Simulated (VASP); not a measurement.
BaLiF3:

```
Ba F Li
1.0
     3.98858    0.00000    0.00000
     0.00000    3.98858    0.00000
     0.00000    0.00000    3.98858
Ba F Li
1 3 1
Direct
  0.00000 0.00000 0.00000
  0.50000 0.00000 0.50000
  0.50000 0.50000 0.00000
  0.00000 0.50000 0.50000
  0.50000 0.50000 0.50000
```

The cell comes from a database or a generator and needn't be the stable form of this composition.

- Program: VASP 6.6.1
- Task: single point
- Functional: PBE
- Potentials or basis: VASP PAW PBE potentials, release 64 (Ba_sv, F, Li_sv)
- Cutoff: 520 eV
- k mesh: 7 × 7 × 7
- Occupations: fermi-dirac, width 0.05 eV
- Spin: no spin polarisation

On this cell: largest force zero by symmetry; band gap on the k mesh 6.65 eV, direct.

The same run follows on a disturbed copy (atoms moved at random, drawn with an rms of 0.05 Å):

```
Ba F Li
1.0
     3.98858    0.00000    0.00000
     0.00000    3.98858    0.00000
     0.00000    0.00000    3.98858
Ba F Li
1 3 1
Direct
  0.00696 0.98978 0.99811
  0.49863 0.99930 0.48668
  0.49865 0.50242 0.00967
  0.00057 0.48893 0.50152
  0.49191 0.49552 0.48931
```

Q: What does the disturbed cell give?

A: The energy moves by +4.6 meV/atom; largest force 0.365 eV/Å; band gap on the k mesh 6.65 eV, direct.

Forces on the atoms (eV/Å):
```
Ba  -0.143  0.089 -0.041
F    0.025 -0.093  0.201
F    0.026 -0.061 -0.359
F   -0.048  0.080  0.044
Li   0.139 -0.015  0.155
```

Caveats: spin-orbit coupling is left out, which moves the levels of the heavy elements; an odd mesh through Γ misses points on the zone boundary, where band edges often lie.

Run times: of two timed runs behind this (PBE single point; inputs of 5 atoms), the shorter took 17 s of wall time and the longer 2 min, on one MPI rank of AMD EPYC 9R45 (Zen 5). Launch command: `mpirun -np 1 vasp_std > vasp.out`. The hosts were shared with other jobs.
